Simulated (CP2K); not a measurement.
Runs of CP2K 2026.2 on Si. The structure is cubic, space group Fd-3m (No. 227). Conventional cell: a = 5.444 Å, b = 5.444 Å, c = 5.444 Å, α = 90.00°, β = 90.00°, γ = 90.00°. Si (site symmetry -43m) has 4 Si at 2.36 Å as nearest neighbours. 

```csv
task,level,potentials or basis,cell,k mesh,smearing,EPS_SCF,NGRIDS,EXTRAPOLATION,potentials,optimiser,gap on the mesh (eV),pressure (GPa),relaxed volume (Å³/atom)
relaxation of cell and atoms,BLYP+D4,GTH_POTENTIALS Si GTH-BLYP-q4; TZVP-MOLOPT-PBE-GTH basis,relaxed,8 × 8 × 8,fermi-dirac 0.05 eV,1.0E-6,5,USE_PREV_P,Si GTH-BLYP-q4 of GTH_POTENTIALS,BFGS,(a),0.0,19.72
band structure,LDA,GTH_POTENTIALS Si GTH-PADE-q4; TZVP-MOLOPT-PBE-GTH basis,as given,8 × 8 × 8,fermi-dirac 0.05 eV,1.0E-6,4,-,Si GTH-PADE-q4 of GTH_POTENTIALS,-,0.65,-2.8,-
band structure,PBE,POTENTIAL_UZH Si GTH-PBE-q4; TZVP-MOLOPT-PBE-GTH basis,as given,8 × 8 × 8,fermi-dirac 0.05 eV,1.0E-6,5,-,Si GTH-PBE-q4 of POTENTIAL_UZH,-,0.72,1.2,-
single point,PBE,POTENTIAL_UZH Si GTH-PBE-q4; TZVP-MOLOPT-PBE-GTH basis,as given,8 × 8 × 8,gaussian 0.03 eV,1.0E-6,5,-,Si GTH-PBE-q4 of POTENTIAL_UZH,-,0.72,1.2,-
relaxation of cell and atoms,revPBE,POTENTIAL_UZH Si GTH-PBE-q4; TZVP-MOLOPT-PBE-GTH basis,relaxed,8 × 8 × 8,fermi-dirac 0.05 eV,1.0E-6,5,USE_PREV_P,Si GTH-PBE-q4 of POTENTIAL_UZH,BFGS,(b),0.0,20.50
single point,PBE,POTENTIAL_UZH Si GTH-PBE-q4; TZVP-MOLOPT-PBE-GTH basis,as given,8 × 8 × 8,gaussian 0.011 eV,1.0E-6,4,-,Si GTH-PBE-q4 of POTENTIAL_UZH,-,0.72,1.2,-
single point,PBE,POTENTIAL_UZH Si GTH-PBE-q4; TZVP-MOLOPT-PBE-GTH basis,as given,8 × 8 × 8,gaussian 0.029 eV,1.0E-6,5,-,Si GTH-PBE-q4 of POTENTIAL_UZH,-,0.72,1.2,-
```

Alike in all rows: no spin polarisation.

Question: Estimate the missing entries.

Answer: (a) 0.93; (b) 0.79.

Caveats: the basis of atomic orbitals isn't converged, which shifts pressures, moduli and gaps; the potentials were made for another functional, which shifts forces and pressure (some runs); the run breaks the cell's symmetry a little (some runs).

A k mesh can miss the band edges.

Wall times with 2 atoms in the input: LDA band structure, 25 s; PBE band structure, 25 s; PBE single point (3 runs), 25 to 27 s each; BLYP+D4 cell relaxation, 93 s; revPBE cell relaxation, 3.2 min. They ran on one thread of various Arm Neoverse and Intel Xeon processors. Launch command of the longest: `OMP_NUM_THREADS=1 cp2k.psmp -i si_vcrelax.inp -o si_vcrelax.out`. This isn't a like-for-like benchmark. The hosts were shared with other jobs.
